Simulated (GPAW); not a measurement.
# Ge (Cmcm) in GPAW: further runs

Aim: see how the results for Ge move with the level of theory and the settings. Levels: PBEsol, PBEsol+D3, PBEsol+D3(BJ). Tasks: relaxation of cell and atoms.

All numbers are computed with GPAW 26.7.0; they aren't measurements. Logs are shortened: lines on timing, memory, paths and dates and some standing lists are left out, and cuts for length are marked. The log counts tension as positive stress, the text compression.

## (1) Starting point

It takes space group Cmcm (No. 63, orthorhombic). The conventional cell has a = 2.976 Å, b = 5.189 Å, c = 4.728 Å, α = 90.00°, β = 90.00°, γ = 90.00°. Ge (site symmetry m2m) has 12 Ge at 2.92 to 2.99 Å as nearest neighbours.

This isn't the form of Ge at room conditions, which is diamond.

## (2) Relaxation of cell and atoms, PBEsol

run.py reads:

```python
from ase import Atoms
from ase.filters import FrechetCellFilter
from ase.io import write
from ase.optimize import BFGS
from gpaw import GPAW, PW, setup_paths

setup_paths.insert(0, '.')

atoms = Atoms(['Ge', 'Ge'],
              cell=[[1.488052925, -2.59468961, 0.0],
                    [1.488052925, 2.59468961, 0.0],
                    [0.0, 0.0, 4.72759579]],
              scaled_positions=[[0.33344663, 0.66655337, 0.25],
                                [0.66655337, 0.33344663, 0.75]],
              pbc=True)

calc = GPAW(mode=PW(600),
            xc='PBEsol',
            kpts={'size': (10, 10, 6), 'gamma': True},
            occupations={'name': 'fermi-dirac', 'width': 0.05},
            nbands=11,
            convergence={'density': 1e-05, 'forces': 0.0001},
            maxiter=150,
            txt='gpaw.txt')
atoms.calc = calc
opt = BFGS(FrechetCellFilter(atoms), trajectory='relax.traj', logfile='-')
done = opt.run(fmax=0.02, steps=60)
calc.write('gs.gpw')
write('result.traj', atoms)
print('Converged:', done)
print('Cell:', atoms.cell.cellpar().round(4))
print('Volume:', round(atoms.get_volume(), 4))
print(atoms.get_scaled_positions().round(5))
```

Potentials or basis: PAW data sets generated in the run's folder for this functional, pw.

Launch:

```
> gpaw-setup -f PBEsol Ge
> OMP_NUM_THREADS=1 python run.py
```

gpaw.txt:

```text
__  _  _
 | _ |_)|_||  |
 |__||  | ||/\| - 26.7.0

Input parameters:
  mode=PW(ecut=600.0),
  convergence={'density': 1e-05, 'forces': 0.0001},
  kpts=MonkhorstPack(size=(10, 10, 6), gamma=True),
  maxiter=150,
  nbands=11,
  occupations=Occupations(name='fermi-dirac', width=0.05),
  xc=XC(name='PBEsol')

Diagonalizing LCAO Hamiltonian
Converting LCAO to pw mode

       Ge

         Ge

Atoms  # Å, Bohr magnetons
|   | symbol |        x |         y |        z |    initial magnetic moments |
|---|--------|----------|-----------|----------|-----------------------------|
| 0 |     Ge | 1.488053 |  0.864309 | 1.181899 | ( 0.0000,  0.0000,  0.0000) |
| 1 |     Ge | 1.488053 | -0.864309 | 3.545697 | ( 0.0000,  0.0000,  0.0000) |

Unit cell  # Å
| periodic |        x |         y |        z |  lengths |     angles |
|----------|----------|-----------|----------|----------|------------|
|      yes | 1.488053 | -2.594690 | 0.000000 | 2.991106 |  90.000000 |
|      yes | 1.488053 |  2.594690 | 0.000000 | 2.991106 |  90.000000 |
|      yes | 0.000000 |  0.000000 | 4.727596 | 4.727596 | 120.331510 |

Number of symmetries: 4
Symmetry operations  # r_c * U_cc + t_c -> r_c
|   | kind |            matrix            |
|---|------|------------------------------|
| 0 |  E   |  1, 0, 0,  0, 1, 0,  0, 0, 1 |
| 1 |  C2  |  0, 1, 0,  1, 0, 0,  0, 0,-1 |
| 2 |  σ   |  0,-1, 0, -1, 0, 0,  0, 0, 1 |
| 3 |  i   | -1, 0, 0,  0,-1, 0,  0, 0,-1 |
[... 109 lines left out ...]
SCF iterations
|iter     | |      energy | eigst |  dens |force |
|---------|-|-------------|-------|-------|------|
|iter:   1| |   -9.382639 | -0.58 |       |      |
|iter:   2| |   -9.379989 | -3.05 | -1.28 |      |
|iter:   3| |   -9.354067 | -3.48 | -1.31 |      |
|iter:   4| |   -9.352275 | -4.28 | -1.92 |      |
|iter:   5| |   -9.352260c| -5.47 | -3.10 |      |
|iter:   6| |   -9.352258c| -6.54 | -3.54 |      |
|iter:   7| |   -9.352258c| -7.91c| -4.50 |      |
|iter:   8| |   -9.352258c| -8.87c| -4.94 |      |
|iter:   9| |   -9.352258c| -9.68c| -5.58c|      |
|iter:  10| |   -9.352258c|-10.69c| -6.32c|-5.86c|

Converged in 10 steps
Energy contributions relative to reference atoms: (reference = -114111.519876)

Energy contributions:
  Kinetic:          16.330774
  Coulomb:         -14.515083
  Zero:             -0.012457
  External:          0.000000
  Xc:              -11.151258
  Entropy:          -0.008468
  Spinorbit:         0.000000
  ----------------------------
  Free energy:      -9.356492
  Extrapolated:     -9.352258
[... 19 lines left out ...]
No gap
No difference between direct/indirect transitions

Stress tensor  # eV/Ang^3
|        x |        y |         z |
|----------|----------|-----------|
| 0.004513 | 0.000000 |  0.000000 |
| 0.000000 | 0.003102 |  0.000000 |
| 0.000000 | 0.000000 | -0.011012 |

Forces  # eV/Ang
|       x |        y |        z |
|---------|----------|----------|
| 0.00000 | -0.00069 | -0.00000 |  # Ge   0
| 0.00000 |  0.00069 |  0.00000 |  # Ge   1
[... 182 lines left out ...]
No gap
No difference between direct/indirect transitions

Stress tensor  # eV/Ang^3
|        x |         y |         z |
|----------|-----------|-----------|
| 0.004591 |  0.000000 |  0.000000 |
| 0.000000 |  0.002882 | -0.000000 |
| 0.000000 | -0.000000 | -0.010039 |

Forces  # eV/Ang
|       x |        y |        z |
|---------|----------|----------|
| 0.00000 | -0.00065 |  0.00000 |  # Ge   0
| 0.00000 |  0.00065 | -0.00000 |  # Ge   1
[... 380 lines left out ...]
No gap
No difference between direct/indirect transitions

Stress tensor  # eV/Ang^3
|         x |         y |        z |
|-----------|-----------|----------|
|  0.003235 | -0.000000 | 0.000000 |
| -0.000000 |  0.000815 | 0.000000 |
|  0.000000 |  0.000000 | 0.001155 |

Forces  # eV/Ang
|       x |        y |        z |
|---------|----------|----------|
| 0.00000 | -0.00506 |  0.00001 |  # Ge   0
| 0.00000 |  0.00506 | -0.00001 |  # Ge   1
[... 137 lines left out ...]
SCF iterations
|iter     | |      energy | eigst |  dens |force |
|---------|-|-------------|-------|-------|------|
|iter:   1| |   -9.357884 | -4.72 |       |      |
|iter:   2| |   -9.357881 | -7.49c| -3.00 |      |
|iter:   3| |   -9.357854c| -6.43 | -3.02 |      |
|iter:   4| |   -9.357853c| -7.13 | -3.70 |      |
|iter:   5| |   -9.357853c| -7.88c| -4.35 |      |
|iter:   6| |   -9.357853c| -8.28c| -5.41c|      |
|iter:   7| |   -9.357853c| -9.02c| -5.90c|-4.60c|
[... 231 lines left out ...]
No gap
No difference between direct/indirect transitions

Stress tensor  # eV/Ang^3
|        x |         y |         z |
|----------|-----------|-----------|
| 0.000507 |  0.000000 |  0.000000 |
| 0.000000 | -0.001784 |  0.000000 |
| 0.000000 |  0.000000 | -0.000348 |

Forces  # eV/Ang
|       x |        y |        z |
|---------|----------|----------|
| 0.00000 | -0.00662 | -0.00000 |  # Ge   0
| 0.00000 |  0.00662 |  0.00000 |  # Ge   1
[... 137 lines left out ...]
SCF iterations
|iter     | |      energy | eigst |  dens |force |
|---------|-|-------------|-------|-------|------|
|iter:   1| |   -9.358161 | -5.18 |       |      |
|iter:   2| |   -9.358160 | -8.10c| -3.26 |      |
|iter:   3| |   -9.358157c| -7.21 | -3.29 |      |
|iter:   4| |   -9.358157c| -8.20c| -3.98 |      |
|iter:   5| |   -9.358157c| -8.87c| -4.89 |      |
|iter:   6| |   -9.358157c| -9.44c| -5.72c|      |
|iter:   7| |   -9.358157c|-10.16c| -6.49c|-5.70c|

Converged in 7 steps
Energy contributions relative to reference atoms: (reference = -114111.519876)

Energy contributions:
  Kinetic:          16.229653
  Coulomb:         -14.412224
  Zero:             -0.012308
  External:          0.000000
  Xc:              -11.159638
  Entropy:          -0.007281
  Spinorbit:         0.000000
  ----------------------------
  Free energy:      -9.361798
  Extrapolated:     -9.358157
[... 423 lines left out ...]
Forces  # eV/Ang
|        x |        y |        z |
|----------|----------|----------|
|  0.00000 | -0.00839 |  0.00001 |  # Ge   0
| -0.00000 |  0.00839 | -0.00001 |  # Ge   1

# Writing to gs.gpw (mode='')
```

It took 4.9 min on 1 thread of Arm Neoverse V1, shared host; peak memory 0.29 GiB.

What came out:

```yaml
Free_energy: -9.3620 eV
Relaxed_volume: 18.24 Å³/atom
Relaxed_cell: a = 2.974 Å, b = 2.974 Å, c = 4.810 Å, α = 90.00°, β = 90.00°, γ = 120.97°
Space_group_after_relaxing_to_0.05_Å: Cmcm (No. 63)
Energy_gained_by_relaxing: 3.2 meV/atom
Ionic_steps: 9
Pressure_after_relaxing: 0.0 GPa
Largest_force_after_relaxing: 0.008 eV/Å
Band_gap_on_the_k_mesh: none (metal or under the smearing width)
```

Forces on the atoms (eV/Å):
```
Ge   0.000 -0.008  0.000
Ge   0.000  0.008  0.000
```

Stress tensor (GPa, compression positive):
```
 0.05  0.00  0.00
 0.00  0.08  0.00
 0.00  0.00 -0.01
```

Step by step:
```csv
step,energy change (eV),largest force (eV/Å),pressure (GPa),volume (Å³)
1,0.0000,0.0007,0.18,36.51
2,-0.0006,0.0006,0.14,36.52
3,-0.0054,0.0053,-0.40,36.70
4,-0.0055,0.0051,-0.28,36.65
5,-0.0056,0.0053,-0.20,36.61
6,-0.0059,0.0066,0.09,36.46
7,-0.0059,0.0068,0.10,36.46
8,-0.0063,0.0095,0.13,36.43
9,-0.0063,0.0084,0.04,36.47
```

Final structure:
```yaml
crystal:
  lattice:
    - [1.46516, -2.58787, 0.00000]
    - [1.46516, 2.58787, 0.00000]
    - [0.00000, 0.00000, 4.80992]
  atoms:
    - { symbol: Ge, position: [0.33403, 0.66597, 0.25000] }
    - { symbol: Ge, position: [0.66597, 0.33403, 0.75000] }
```

Levels at points of the mesh, in eV from the Fermi level:
| k point | band 2 | band 3 | band 4 | band 5 | band 6 | band 7 |
| --- | --- | --- | --- | --- | --- | --- |
| (0.00, 0.00, 0.00) | -7.87 | -5.69 | 6.82 | 7.19 | 8.80 | 9.14 |
| (0.00, 0.00, 0.50) | -11.81 | 1.38 | 1.38 | 7.91 | 7.91 | 8.26 |
| (0.50, 0.00, 0.00) | -7.05 | -2.47 | -1.54 | -0.88 | 1.38 | 2.58 |
| (0.50, 0.00, 0.50) | -6.93 | -4.97 | -4.97 | 4.16 | 4.16 | 4.86 |
| (0.50, 0.50, 0.00) | -7.19 | -2.59 | -1.62 | -1.06 | 1.25 | 3.04 |
| (0.50, 0.50, 0.50) | -7.15 | -5.05 | -5.05 | 4.62 | 4.62 | 4.87 |

Caveat: the real-space grid changes only in steps as the cell moves.

## (3) Relaxation of cell and atoms, PBEsol+D3

Changes to run.py since step 2:

```diff
@@ -1,2 +1,3 @@
 from ase import Atoms
+from ase.calculators.mixing import SumCalculator
 from ase.filters import FrechetCellFilter
@@ -4,2 +5,3 @@
 from ase.optimize import BFGS
+from dftd3.ase import DFTD3
 from gpaw import GPAW, PW, setup_paths
@@ -24,3 +26,3 @@
             txt='gpaw.txt')
-atoms.calc = calc
+atoms.calc = SumCalculator([calc, DFTD3(method='pbesol', damping='d3zero')])
 opt = BFGS(FrechetCellFilter(atoms), trajectory='relax.traj', logfile='-')
```

Potentials or basis: PAW data sets generated in the run's folder for this functional, pw.

Launch:

```
> gpaw-setup -f PBEsol Ge
> OMP_NUM_THREADS=1 python run.py
```

Run time: 5.3 min. Hardware: 1 thread of Arm Neoverse V1, shared host; peak memory 0.46 GiB.

It converged, with:

```yaml
Free_energy: -9.6610 eV
Relaxed_volume: 17.92 Å³/atom
Relaxed_cell: a = 2.956 Å, b = 2.956 Å, c = 4.786 Å, α = 90.00°, β = 90.00°, γ = 121.05°
Space_group_after_relaxing_to_0.05_Å: Cmcm (No. 63)
Energy_gained_by_relaxing: 5.1 meV/atom
Ionic_steps: 10
Pressure_after_relaxing: -0.2 GPa
Largest_force_after_relaxing: 0.009 eV/Å
Band_gap_on_the_k_mesh: none (metal or under the smearing width)
Dispersion_energy_per_atom: -0.151 eV
```

Forces in eV/Å, atoms in the order of the input:
```
Ge   0.000 -0.009  0.000
Ge   0.000  0.009  0.000
```

Step by step:
```
step  energy change (eV)  largest force (eV/Å)  pressure (GPa)  volume (Å³)
   1              0.0000                0.0001           -1.36        36.51
   2             -0.0015                0.0001           -1.12        36.39
   3             -0.0072                0.0038            0.52        35.59
   4             -0.0078                0.0048            0.57        35.56
   5             -0.0093                0.0076            0.35        35.61
   6             -0.0096                0.0075            0.10        35.72
   7             -0.0097                0.0075           -0.05        35.79
   8             -0.0098                0.0077           -0.10        35.81
   9             -0.0101                0.0085           -0.21        35.85
  10             -0.0102                0.0090           -0.17        35.83
```

Final structure:
```yaml
crystal:
  lattice:
    - [1.45454, -2.57364, 0.00000]
    - [1.45454, 2.57364, 0.00000]
    - [0.00000, 0.00000, 4.78588]
  atoms:
    - { symbol: Ge, position: [0.33401, 0.66599, 0.25000] }
    - { symbol: Ge, position: [0.66599, 0.33401, 0.75000] }
```

Levels at points of the mesh, in eV from the Fermi level:
```tsv
k point	band 1	band 2	band 3	band 4	band 5	band 6	band 7
(0.00, 0.00, 0.00)	-13.57	-7.93	-5.80	6.95	7.36	8.94	9.34
(0.00, 0.00, 0.50)	-11.94	-11.94	1.39	1.39	8.06	8.06	8.45
(0.50, 0.00, 0.00)	-8.37	-7.11	-2.44	-1.57	-0.91	1.36	2.61
(0.50, 0.00, 0.50)	-6.94	-6.94	-5.07	-5.07	4.22	4.22	4.95
(0.50, 0.50, 0.00)	-8.60	-7.27	-2.58	-1.66	-1.11	1.22	3.12
(0.50, 0.50, 0.50)	-7.19	-7.19	-5.15	-5.15	4.73	4.73	4.95
```

Caveat: the real-space grid changes only in steps as the cell moves; pairwise dispersion overbinds metals, which lowers pressure and volume.

## (4) Relaxation of cell and atoms, PBEsol+D3(BJ)

Changes to run.py since step 3:

```diff
@@ -26,3 +26,3 @@
             txt='gpaw.txt')
-atoms.calc = SumCalculator([calc, DFTD3(method='pbesol', damping='d3zero')])
+atoms.calc = SumCalculator([calc, DFTD3(method='pbesol', damping='d3bj')])
 opt = BFGS(FrechetCellFilter(atoms), trajectory='relax.traj', logfile='-')
```

Launch:

```
> gpaw-setup -f PBEsol Ge
> OMP_NUM_THREADS=1 python run.py
```

Wall time 5.4 min (1 thread of Arm Neoverse V1, shared host); peak memory 0.3 GiB.

It converged, with:

| Property | Result |
| --- | --- |
| Free energy | -10.0529 eV |
| Relaxed volume | 17.53 Å³/atom |
| Relaxed cell | a = 2.933 Å, b = 2.933 Å, c = 4.762 Å, α = 90.00°, β = 90.00°, γ = 121.15° |
| Space group after relaxing (to 0.05 Å) | Cmcm (No. 63) |
| Energy gained by relaxing | 10.3 meV/atom |
| Ionic steps | 10 |
| Pressure after relaxing | 0.0 GPa |
| Largest force after relaxing | 0.016 eV/Å |
| Band gap on the k mesh | none (metal or under the smearing width) |
| Dispersion energy per atom | -0.353 eV |

Forces in eV/Å, atoms in the order of the input:
```
Ge   0.000 -0.016  0.000
Ge   0.000  0.016  0.000
```

Stress tensor (GPa, compression positive):
```
 0.17  0.00  0.00
 0.00  0.12  0.00
 0.00  0.00 -0.15
```

Step by step:
| step | energy change (eV) | largest force (eV/Å) | pressure (GPa) | volume (Å³) |
| --- | --- | --- | --- | --- |
| 1 | 0.0000 | 0.0007 | -2.88 | 36.51 |
| 2 | -0.0047 | 0.0009 | -2.36 | 36.25 |
| 3 | -0.0158 | 0.0045 | 0.42 | 35.00 |
| 4 | -0.0165 | 0.0053 | 0.40 | 35.00 |
| 5 | -0.0187 | 0.0121 | 0.02 | 35.06 |
| 6 | -0.0197 | 0.0111 | -0.05 | 35.12 |
| 7 | -0.0198 | 0.0117 | -0.02 | 35.10 |
| 8 | -0.0200 | 0.0125 | 0.01 | 35.08 |
| 9 | -0.0203 | 0.0145 | 0.05 | 35.06 |
| 10 | -0.0205 | 0.0159 | 0.05 | 35.06 |

Final structure:
```
CELL_PARAMETERS angstrom
1.44095 -2.55455 0.00000
1.44095 2.55455 0.00000
0.00000 0.00000 4.76177
ATOMIC_POSITIONS crystal
Ge 0.33429 0.66571 0.25000
Ge 0.66571 0.33429 0.75000
```

Levels at points of the mesh, in eV from the Fermi level:
```tsv
k point	band 1	band 2	band 3	band 4	band 5	band 6	band 7
(0.00, 0.00, 0.00)	-13.78	-8.03	-5.97	7.11	7.59	9.14	9.58
(0.00, 0.00, 0.50)	-12.13	-12.13	1.36	1.36	8.25	8.25	8.69
(0.50, 0.00, 0.00)	-8.43	-7.20	-2.43	-1.63	-0.95	1.34	2.66
(0.50, 0.00, 0.50)	-6.96	-6.96	-5.19	-5.19	4.29	4.29	5.03
(0.50, 0.50, 0.00)	-8.69	-7.38	-2.58	-1.73	-1.17	1.16	3.23
(0.50, 0.50, 0.50)	-7.23	-7.23	-5.30	-5.30	4.86	4.86	5.03
```

Caveat: the real-space grid changes only in steps as the cell moves; pairwise dispersion overbinds metals, which lowers pressure and volume.

## (5) Overview

```csv
level,gap on the mesh (eV),pressure (GPa),relaxed volume (Å³/atom),largest force (eV/Å)
PBEsol,none,0.0,18.24,0.01
PBEsol+D3,none,-0.2,17.92,0.01
PBEsol+D3(BJ),none,0.0,17.53,0.02
```

Alike in all rows: task relaxation of cell and atoms; potentials or basis PAW data sets generated in the run's folder for this functional, pw; no spin polarisation; cell relaxed; k mesh 10 × 10 × 6; cutoff (eV) 600; smearing fermi-dirac 0.05 eV.

Caveats: the real-space grid changes only in steps as the cell moves; pairwise dispersion overbinds metals, which lowers pressure and volume (some runs).

Total energies depend on the potentials used, so only differences within one code and one set of settings carry meaning.
